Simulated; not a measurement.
**Settings and field gradients in BN with an N vacancy**

Cell: a supercell of BN (space group P6_3/mmc) built from a Materials Project structure (computed, not necessarily an observed phase), with all atoms left at the host's positions.

```
B N
1.0
     7.50492    0.00000    0.00000
    -3.75246    6.49945    0.00000
     0.00000    0.00000    7.36932
B N
18 17
Direct
  0.22222 0.11111 0.75000
  0.22222 0.44444 0.75000
  0.22222 0.77778 0.75000
  0.55556 0.11111 0.75000
  0.55556 0.44444 0.75000
  0.55556 0.77778 0.75000
  0.88889 0.11111 0.75000
  0.88889 0.44444 0.75000
  0.88889 0.77778 0.75000
  0.11111 0.22222 0.25000
  0.11111 0.55556 0.25000
  0.11111 0.88889 0.25000
  0.44444 0.22222 0.25000
  0.44444 0.55556 0.25000
  0.44444 0.88889 0.25000
  0.77778 0.22222 0.25000
  0.77778 0.55556 0.25000
  0.77778 0.88889 0.25000
  0.00000 0.33333 0.75000
  0.00000 0.66667 0.75000
  0.33333 0.00000 0.75000
  0.33333 0.33333 0.75000
  0.33333 0.66667 0.75000
  0.66667 0.00000 0.75000
  0.66667 0.33333 0.75000
  0.66667 0.66667 0.75000
  0.00000 0.00000 0.25000
  0.00000 0.33333 0.25000
  0.00000 0.66667 0.25000
  0.33333 0.00000 0.25000
  0.33333 0.33333 0.25000
  0.33333 0.66667 0.25000
  0.66667 0.00000 0.25000
  0.66667 0.33333 0.25000
  0.66667 0.66667 0.25000
```

Sites (sets of like atoms) are named by element and the number of their first atom in this list.

Reference run. Computed with an electronic-structure code: DFT, PBE, plane waves and PAW, scalar-relativistic, collinear spin, 420 eV cutoff, Γ-centred 3×3×3 k-points, Fermi–Dirac smearing 0.01 eV, cell charge +2. Start moments as typed (μB): 0.5 0 0 0 0 0 0.5 0 0.5 0 0 0 0 0 0 0 0 0 0 0 0 0 0 0 0 0 0 0 0 0 0 0 0 0 0 by atom.

It gives V_zz (10²¹ V/m²) B2 2.96 (η 0.08), N28 1.57 (η 0.01), among others. Each of these runs changes the input as listed (caps on SCF iterations aside):

A. kpoints.mp_grid.grid: [3, 3, 3] → [2, 2, 2]
B. kpoints.KSPACING: not typed → 60

**Question.** How does each run end, and how far do the gradients move?

**Answer.** 

```json
{"run": "A", "B2 V_zz (η)": "2.95 (0.08)", "N28 V_zz (η)": "1.57 (0.01)", "largest change of a gradient tensor, all atoms": "0.65", "note": "converged; mesh coarser than the reference's; absolute moment 0.2 → 0.0 μB"}
{"run": "B", "B2 V_zz (η)": "–", "N28 V_zz (η)": "–", "largest change of a gradient tensor, all atoms": "–", "note": "refused: unknown field `KSPACING`"}
```

Run A moves a gradient tensor by up to 0.65, on N27 (V_zz from 1.17 to 1.82). Run B holds a keyword of another program.

On the reference run: The defect repeats with the cell of 35 atoms, so it feels its images: sites between two images don't show the values beside a lone defect, and zeros or small values of η there can come from the images' arrangement. B and N carry a gradient in the pure host already, so the values there aren't the defect's effect alone. A uniform background compensates the cell's charge. The defect cell has no gap above 0.1 eV on its mesh, so the values can hang on the smearing and the k-mesh. The neighbours have not yet relaxed around the defect (largest force 1.7 eV/Å), so a real crystal will differ.
